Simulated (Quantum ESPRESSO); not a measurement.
The system is LaP.

```
La P
1.0
     0.00000    3.01250    3.01250
     3.01250    0.00000    3.01250
     3.01250    3.01250    0.00000
La P
1 1
Direct
  0.00000 0.00000 0.00000
  0.50000 0.50000 0.50000
```

Base run:

| Item | Value |
| --- | --- |
| Program | Quantum ESPRESSO 7.5 |
| Functional | r2SCAN |
| Potentials or basis | SG15 PBE 1.2 |
| Cutoff | 952 eV |
| Density cutoff | 3810 eV |
| k mesh | 6 × 6 × 6 |
| Occupations | fermi-dirac, width 0.05 eV |
| Spin | no spin polarisation |

Its results: band gap on the k mesh none (metal or under the smearing width).

Question: The run is repeated on the same cell with these changes: functional from r2SCAN to PBE0; q mesh for exact exchange from none to 6 × 6 × 6. What comes out?

Answer: Band gap on the k mesh 0.67 eV, indirect (least direct gap 1.04 eV).

Caveats: spin-orbit coupling is left out, which moves the levels of the heavy elements; some levels on the path didn't converge (some runs).

A k mesh can miss the band edges.

Wall times with 2 atoms in the input: PBE0 single point, 5.2 min on 4 MPI ranks of Intel Xeon 6975P-C (Granite Rapids); r2SCAN band structure, 7.4 min on 4 MPI ranks of Intel Xeon Platinum 8375C (Ice Lake). This isn't a like-for-like benchmark. The hosts were shared with other jobs.
